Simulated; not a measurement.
# What a change of settings does to a run on LaTe

The cell is the one relaxed in the Materials Project (mp-1560), not relaxed further here; entries there can be hypothetical. The listed cell was then made from it by scaling, straining or moving an atom.

First run: DFT, r2SCAN, PAW with the program's default frozen-core files, scalar-relativistic.

Command: `dft run input.yaml --threads 1 --pin off --max-ram 2048MiB --backend cpu --events-out ev --progress --plain --runs-dir out` The run took 11 s on 1 thread of Arm Neoverse V1 (shared host), peak memory 0.6 GiB.

```yaml
crystal:
  lattice:
    - [0.0, 3.1814079707, 3.1814079707]
    - [3.1814079707, 0.0, 3.1814079707]
    - [3.1814079707, 3.1814079707, 0.0]
  atoms:
    - { symbol: La, position: [0.0, 0.0, 0.0] }
    - { symbol: Te, position: [0.5, 0.5, 0.5] }
kpoints:
  mp_grid: { grid: [9, 9, 9] }
scf:
  occupations: { method: fermi_dirac, width: 0.05 }
hamiltonian:
  xc: r2scan
  pseudopotentials: { kind: paw }
output:
  forces: true
  stress: true
  eigenvalues: true
  efg: { contact_densities: true }
```

Result: converged; pressure 4.05 GPa; 7 SCF iterations.

Spin–orbit coupling is left out, though it moves levels of the heavy atoms by tenths of an eV or more.

The input is then changed:

```diff
@@ -8,9 +8,10 @@
     - { symbol: Te, position: [0.5, 0.5, 0.5] }
 kpoints:
-  mp_grid: { grid: [9, 9, 9] }
+  mp_grid: { grid: [9, 9, 9], shift: [0.5, 0.5, 0.5] }
 scf:
   occupations: { method: fermi_dirac, width: 0.05 }
+  initial_density: { chi_scale: 0.0 }
 hamiltonian:
-  xc: r2scan
+  xc: rpbe
   pseudopotentials: { kind: paw }
 output:
```

(1) Predict the outcome of the changed run.

Answers

(1) It converged; pressure 5.20 GPa; 8 SCF iterations.
